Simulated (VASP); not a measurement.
# MnO, infrared activities and static dielectric tensor: which settings are enough?

MnO, R-3m (no. 166), 4 atoms in the cell. PBE, DFT+U, infrared activities and static dielectric tensor; PAW potentials Mn_pv, O (PBE set). VASP 6.6.1.

Wanted: optical frequencies within 3 cm⁻¹; ion-clamped dielectric constant, mean within 1 %; static dielectric constant, mean within 3 %; Born charges within 0.03 e.

Geometry: relaxed with this functional.

POSCAR:
```
MnO
1.0
    4.4622080015      2.2012761349      2.2012761349
    2.2012761349      4.4622080015      2.2012761349
    2.2012761349      2.2012761349      4.4622080015
Mn O
2 2
Direct
    0.0000000000      0.0000000000      0.0000000000
    0.5000000000      0.5000000000      0.5000000000
    0.2500000000      0.2500000000      0.2500000000
    0.7500000000      0.7500000000      0.7500000000
```

## k mesh

| k mesh | Optical frequencies, largest deviation (cm⁻¹) | Ion-clamped dielectric constant, mean | Static dielectric constant, mean | Born charges, largest deviation (e) |
|---|---|---|---|---|
| 4x4x4 | 1.0 | 5.311 | 21.22 | 0.046 |
| 6x6x6 | 0.2 | 5.085 | 20.26 | 0.005 |
| 8x8x8 (reference) | 0.0 | 5.042 | 20.13 | 0.000 |

Chosen: 8x8x8; the next looser run is off by more than half of the tolerance, so convergence isn't shown beyond this value.

## The input

INCAR:
```
ALGO = Normal
EDIFF = 1E-8
ENCUT = 520
GGA = PE
IBRION = 6
ISIF = 2
ISMEAR = 0
ISPIN = 2
KPAR = 4
LASPH = T
LCHARG = F
LDAU = T
LDAUJ = 0 0
LDAUL = 2 -1
LDAUTYPE = 2
LDAUU = 3.9 0
LEPSILON = T
LMAXMIX = 4
LORBIT = 11
LREAL = F
LWAVE = F
MAGMOM = 4 -4 0 0
NELM = 120
NFREE = 2
NSW = 1
POTIM = 0.015
PREC = Accurate
SIGMA = 0.02
```

KPOINTS:
```
Automatic mesh
0
Gamma
  8 8 8
  0 0 0
```

Commands:
```
cat potpaw_PBE.64/Mn_pv/POTCAR potpaw_PBE.64/O/POTCAR > POTCAR
mpirun -np 4 vasp_std > vasp.out
```

Limits: the cell was relaxed beforehand at a higher cutoff and on a dense mesh; whether these settings would do for relaxing it wasn't tried.

The chosen input took VASP 6.6.1 1802 s on 4 cores (Intel Xeon Platinum 8259CL @ 2.50GHz (Skylake/Cascade Lake)), a shared host.
